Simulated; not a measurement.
# Ni (Fm-3m): settings compared, part 2 of 2

The steps go on from the part before.

## 3. Band structure, PBEsol, collinear spin, ferromagnetic start

input.yaml reads:

```yaml
crystal:
  lattice:
    - [0.0, 1.737572933, 1.737572933]
    - [1.737572933, 0.0, 1.737572933]
    - [1.737572933, 1.737572933, 0.0]
  atoms:
    - { symbol: Ni, position: [0.0, 0.0, 0.0], spin: 1.0 }
kpoints:
  mp_grid: { grid: [13, 13, 13] }
  band_path:
    path:
      - [0.0, 0.0, 0.0]
      - [0.5, 0.0, 0.5]
      - [0.5, 0.25, 0.75]
      - [0.375, 0.375, 0.75]
      - [0.0, 0.0, 0.0]
      - [0.5, 0.5, 0.5]
      - [0.625, 0.25, 0.625]
      - [0.5, 0.25, 0.75]
    npoints: 12
scf:
  occupations: { method: fermi_dirac, width: 0.05 }
hamiltonian:
  xc: pbesol
  pseudopotentials: { kind: all_electron, lapw: { basis_error: 0.001 } }
magnetization:
  spin_polarized: true
output:
  forces: true
  stress: true
  eigenvalues: true
```

Potentials or basis: all-electron LAPW, scalar-relativistic.

Launch:

```console
$ dft run input.yaml --threads 2 --pin off --max-ram 6144MiB --backend cpu --events-out ev --progress --plain --runs-dir out
```

Output:

```text
Warning: RAYON_NUM_THREADS=2 ignored (pool sized by the plan → 2); use --threads N
LAPW: plane waves up to 9.160 Å⁻¹, error target 1.0e-3 eV per atom; small_component_spin mean_spin; Ni in spheres of 1.229 Å, 18 of its electrons in bands, Dirac shells [] (how accurate: hamiltonian.pseudopotentials.lapw.basis_error, Limitations)
Engine: dft, x86_64-unknown-linux-gnu
Pseudopotentials: kind: all_electron
Pseudopotential: Ni, LAPW, valence charge 18, lapw/all_electron/scalar/gaussian/Ni, Koelling and Harmon's equation, gaussian nucleus
Functional definition: PBEsol
  exchange = pbesol_x
  correlation = pbesol_c
Crystal: 1 atoms, lattice volume = 10.492 Å³
Basis set: ecut = 319.68917319685465 eV, 137 PW (Γ), exchange–correlation at level 2
Bands: 14, of which v1, the nominal top of the filled ones, is band 9 counted from 1 (8 counted from 0)
Symmetry: 48 space group operations
Space group: Fm-3m (ITA 225), of the structure as read, at distance tolerance 2.2e-5 Å
Magnetic group: BNS 225.116 (UNI 1618), of the structure as read, at distance tolerance 2.2e-5 Å
k-points: 84 of 2197
Non-local potential: Ni, projectors of the file, none
Initial density: superposition of atomic densities (chi_scale 0.1, normalization cell)
Starting moments: Σ|m| = 1 μB on 1 of 1 site
Initial wavefunctions: plane waves of lowest kinetic energy (no species holds an atomic orbital)
Functional: x = pbesol(κ = 0.804, μ = 0.12345679012345678), c = pbesol(β = 0.046)
iter 1 solved again at ethr=9.57e-6 eV; its pass at ethr=1.00e-1 eV (dr2=1.72e-3 eV) is discarded
SCF iter   1: F=—  HF=-41348.120961 eV  |F-HF|=—  |Δ(HF+E_count)|=         —  Δρ=1.85e-2 (↑1.80e-2 ↓1.85e-2)  dr2=1.73e-3  dr2_m=3.14e-2  M=0.640 μB ∫|m|=0.682 μB  β_m=0.30  ethr=9.57e-6  ⟨swp⟩=4.0  Hψ=19342  notcnv=0
Mixer restart at iter 1: flushing history
preconditioner: auto → none  [metal: Δε(μ)=0.002 eV  Ē_g=17.182 eV  σ=0.050 eV  W_gap=0.01  n_scr=0 (ndim 8)  ℏωp=36.3 eV  f_vac=0.000  D(μ)=1.63/eV (n_scr^D=26)]
SCF iter   2: F=—  HF=-41348.125535 eV  |F-HF|=—  |Δ(HF+E_count)|=   4.57e-3  Δρ=1.30e-2 (↑1.28e-2 ↓1.30e-2)  dr2=7.69e-4  dr2_m=1.57e-2  M=0.637 μB ∫|m|=0.686 μB  β_m=0.64  ethr=9.57e-6  ⟨swp⟩=2.0  Hψ=6283  notcnv=0
iter 3 solved again at ethr=6.62e-9 eV; its pass at ethr=4.27e-6 eV (dr2=1.19e-6 eV) is discarded
SCF iter   3: F=—  HF=-41348.132585 eV  |F-HF|=—  |Δ(HF+E_count)|=   7.05e-3  Δρ=4.19e-4 (↑4.19e-4 ↓3.58e-4)  dr2=1.19e-6  dr2_m=1.39e-5  M=0.629 μB ∫|m|=0.701 μB  β_m=0.62  ethr=6.62e-9  ⟨swp⟩=3.0  Hψ=11945  notcnv=0
SCF iter   4: F=—  HF=-41348.132703 eV  |F-HF|=—  |Δ(HF+E_count)|=         —  Δρ=4.34e-4 (↑2.22e-4 ↓4.34e-4)  dr2=1.08e-5  dr2_m=5.61e-6  M=0.630 μB ∫|m|=0.704 μB  β_m=0.53  ethr=6.62e-9  ⟨swp⟩=3.0  Hψ=7214  notcnv=0
the basis was enlarged: its passes take 905.0 KiB over the memory plan, 2 of 2 planned eigensolver slots
SCF iter   5: F=—  HF=-41348.132666 eV  |F-HF|=—  |Δ(HF+E_count)|=   3.71e-5  Δρ=2.18e-4 (↑1.20e-4 ↓2.18e-4)  dr2=1.14e-6  dr2_m=2.33e-6  M=0.630 μB ∫|m|=0.705 μB  β_m=0.77  ethr=6.62e-9  ⟨swp⟩=3.0  Hψ=7103  notcnv=0
SCF iter   6: F=—  HF=-41348.132708 eV  |F-HF|=—  |Δ(HF+E_count)|=   4.18e-5  Δρ=4.82e-5 (↑2.53e-5 ↓4.82e-5)  dr2=6.15e-8  dr2_m=1.09e-7  M=0.630 μB ∫|m|=0.708 μB  β_m=0.74  ethr=6.34e-9  ⟨swp⟩=3.0  Hψ=6905  notcnv=0
SCF iter   7: F=—  HF=-41348.132710 eV  |F-HF|=—  |Δ(HF+E_count)|=   1.42e-6  Δρ=2.12e-6 (↑1.77e-6 ↓2.12e-6)  dr2=9.15e-11  dr2_m=2.63e-10  M=0.630 μB ∫|m|=0.708 μB  β_m=0.87  ethr=3.42e-10  ⟨swp⟩=3.0  Hψ=6972  notcnv=0
SCF iter   8: F=-41348.132710 eV  HF=-41348.132710 eV  |F-HF|=1.46e-10  |Δ(HF+E_count)|=   1.37e-8  Δρ=9.11e-7 (↑6.09e-7 ↓9.11e-7)  dr2=5.99e-12  dr2_m=5.34e-11  M=0.630 μB ∫|m|=0.708 μB  ethr=1.00e-12  ⟨swp⟩=3.0  Hψ=7083  notcnv=0
SCF 1 converged in 8 iterations: F = -41348.132710 eV  dr2 = 5.99e-12
NSCF: frozen V_eff on 85 k-points
SCF converged after 8 iterations
Magnetization: 0.6301 μB (9.3150 up, 8.6850 down)
Absolute magnetization: 0.7082 μB (∫|ρ↑−ρ↓|)
Spin contamination: 0.0056 ħ² per cell (⟨S²⟩ above its minimum at these occupations)
Per-site moments (μB) at R_I (Å): [(0.6518941756558316, 1.2286495854221888)]
Free energy (F): -41348.132710 eV
Harris-Foulkes:  -41348.132710 eV  (|F-HF|=1.46e-10)
Internal energy: -41348.119887 eV  (E = F + TS)
E sigma→0 (E₀):  -41348.126298 eV
Entropy (-TS):   -0.012823 eV (-12.823 meV/atom)
Fermi energy:    18.971079 eV
--- Per-component energies (eV) ---
  E_band       = -270.124724
  E_kinetic    = 42005.249533
  E_xc         = -1695.446521
  E_electrostatic = -81657.922899  (all electrons and nuclei)
  E_smearing   = -0.012823  (= −TS)
  E_closure    = 0.000000  (closes the sum)
  E_atoms      = -41340.345444  (free atoms, spherical and without spin; not in F)
  Σ components = -41348.132710   (vs F -41348.132710, Δ=0.00e0)
  Basis errors (estimates in eV, not in F): energy 2.0e-4 per atom: plane waves 1.7e-4 (1.2e-4 summed), levels above the bands 5.0e-209, relativity 1.6e-8, radial functions 3.1e-5, core shells 6.5e-10; eigenvalues (radial functions only) 5.6e-6; not estimated: angular momenta, meshes, grids; target (lapw.basis_error) 1.0e-3; muffin-tin radii Ni 1.229 Å
--- Forces (eV/Å), atoms counted from 1 ---
  atom   1  Ni     0.00000000     0.00000000    -0.00000000
  max |Σ_I F_I| component: 6.57e-32 eV/Å
--- Stress (GPa, compression-positive) ---
       -2.402158      -0.000000       0.000000
       -0.000000      -2.402158       0.000000
        0.000000       0.000000      -2.402158
  P = ⅓ Tr σ = -2.4022 GPa (-24.022 kbar)
--- Band table (eV; the first three rows and the last of 168) ---
  k-point 0 ↑: bands = ["-84.4571", "-44.8394", "-44.8394", "-44.8394", "9.5429", "16.4173", "16.4173", "16.4173", "17.6665", "17.6665", "42.6884", "46.8833", "46.8833", "46.8833"]
  k-point 1 ↑: bands = ["-84.4548", "-44.8540", "-44.8415", "-44.8415", "9.7804", "16.3533", "16.4713", "16.4713", "17.6437", "17.6437", "41.8690", "44.6118", "46.3508", "46.3508"]
  k-point 2 ↑: bands = ["-84.4484", "-44.8944", "-44.8472", "-44.8472", "10.4712", "16.1975", "16.5921", "16.5921", "17.6150", "17.6150", "38.5137", "43.6336", "45.5212", "45.5212"]
  k-point 83 ↓: bands = ["-83.5761", "-44.2144", "-44.1928", "-44.1268", "15.3719", "16.1387", "16.4563", "18.1975", "19.3249", "25.6722", "27.6962", "29.8283", "30.8957", "48.5875"]
```

Wall time 8.3 s (2 threads of AMD EPYC 7R13 (Zen 3), shared host); peak memory 0.39 GiB.

Results:

```yaml
Free_energy: -41348.1327 eV
Pressure: -2.4 GPa
Band_gap_along_the_path: none (metal or under the smearing width)
Net_moment: 0.63 μB per cell
Absolute_moment: 0.71 μB per cell
Site_moments: Ni +0.65 μB
```

Levels at the corners of the path, in eV from the Fermi level:
Spin up:
| point | band 7 | band 8 | band 9 | band 10 | band 11 | band 12 |
| --- | --- | --- | --- | --- | --- | --- |
| Γ | -2.55 | -2.55 | -1.30 | -1.30 | 23.72 | 27.91 |
| X | -0.54 | -0.45 | -0.45 | 2.30 | 9.45 | 14.96 |
| W | -3.25 | -1.38 | -0.45 | 7.81 | 7.81 | 10.11 |
| K | -2.24 | -1.14 | -0.72 | 5.75 | 7.36 | 10.17 |
| Γ | -2.55 | -2.55 | -1.30 | -1.30 | 23.72 | 27.91 |
| L | -2.54 | -0.59 | -0.59 | -0.52 | 5.84 | 22.24 |
| U | -2.24 | -1.14 | -0.72 | 5.75 | 7.36 | 10.17 |
| W | -3.25 | -1.38 | -0.45 | 7.81 | 7.81 | 10.11 |
Spin down:
```tsv
point	band 5	band 6	band 7	band 8	band 9	band 10	band 11	band 12
Γ	-9.44	-1.82	-1.82	-1.82	-0.69	-0.69	23.61	27.92
X	-4.59	-3.85	0.10	0.40	0.40	2.29	9.73	14.99
W	-3.61	-2.66	-2.66	-0.80	0.40	8.02	8.02	10.31
K	-3.79	-3.41	-1.64	-0.53	0.11	5.99	7.57	10.39
Γ	-9.44	-1.82	-1.82	-1.82	-0.69	-0.69	23.61	27.92
L	-4.70	-1.92	-1.92	-0.55	0.17	0.17	6.28	22.14
U	-3.79	-3.41	-1.64	-0.53	0.11	5.99	7.57	10.39
W	-3.61	-2.66	-2.66	-0.80	0.40	8.02	8.02	10.31
```

## 4. Band structure, PBEsol, collinear spin, ferromagnetic start

input.yaml, as its differences from that of step 3:

```diff
@@ -24,3 +24,6 @@
   xc: pbesol
-  pseudopotentials: { kind: all_electron, lapw: { basis_error: 0.001 } }
+  pseudopotentials:
+    kind: all_electron
+    lapw: { basis_error: 0.001 }
+    relativity: none
 magnetization:
```

Potentials or basis: all-electron LAPW, non-relativistic.

Launch:

```console
$ dft run input.yaml --threads 2 --pin off --max-ram 6144MiB --backend cpu --events-out ev --progress --plain --runs-dir out
```

It took 7.5 s on 2 threads of AMD EPYC 7R13 (Zen 3), shared host; peak memory 0.39 GiB.

It converged, with:

| Item | Value |
| --- | --- |
| Free energy | -41007.6135 eV |
| Pressure | 2.3 GPa |
| Band gap along the path | none (metal or under the smearing width) |
| Net moment | 0.62 μB per cell |
| Absolute moment | 0.69 μB per cell |
| Site moments | Ni +0.64 μB |

Levels at the corners of the path, in eV from the Fermi level:
Spin up:
```tsv
point	band 7	band 8	band 9	band 10	band 11	band 12
Γ	-2.53	-2.53	-1.29	-1.29	23.78	28.08
X	-0.54	-0.44	-0.44	2.50	9.72	15.18
W	-3.21	-1.36	-0.44	7.96	7.96	10.18
K	-2.19	-1.13	-0.71	5.90	7.53	10.53
Γ	-2.53	-2.53	-1.29	-1.29	23.78	28.08
L	-2.52	-0.59	-0.59	-0.34	6.15	22.30
U	-2.19	-1.13	-0.71	5.90	7.53	10.53
W	-3.21	-1.36	-0.44	7.96	7.96	10.18
```
Spin down:
```tsv
point	band 6	band 7	band 8	band 9	band 10	band 11
Γ	-1.81	-1.81	-1.81	-0.69	-0.69	23.67
X	-3.82	0.09	0.39	0.39	2.49	9.98
W	-2.63	-2.63	-0.79	0.39	8.16	8.16
K	-3.37	-1.59	-0.53	0.10	6.13	7.73
Γ	-1.81	-1.81	-1.81	-0.69	-0.69	23.67
L	-1.91	-1.91	-0.37	0.16	0.16	6.57
U	-3.37	-1.59	-0.53	0.10	6.13	7.73
W	-2.63	-2.63	-0.79	0.39	8.16	8.16
```

## 5. Summary

| task | level | potentials or basis | U | pressure (GPa) | moment (μB) |
| --- | --- | --- | --- | --- | --- |
| density of states | PBEsol+U | all-electron LAPW, scalar-relativistic | Ni d U = 8 eV | 33.4 | 0.95 |
| band structure | PBEsol | all-electron LAPW, scalar-relativistic | - | -2.4 | 0.63 |
| band structure | PBEsol | all-electron LAPW, non-relativistic | - | 2.3 | 0.62 |

Alike in all rows: spin collinear, ferromagnetic start; cell as given; k mesh 13 × 13 × 13; cutoff (eV) 320; smearing fermi-dirac 0.05 eV; basis error allowed 0.001 eV/atom.

Caveats: the magnetic state may not be the lowest (some runs); the pressure on the cell as given is tens of GPa (some runs); U is the effective U less J, on atomic orbitals that reach past the spheres (some runs); the U is typed as a test and isn't derived for this compound (some runs).

Compare energies only between runs with the same functional and basis.
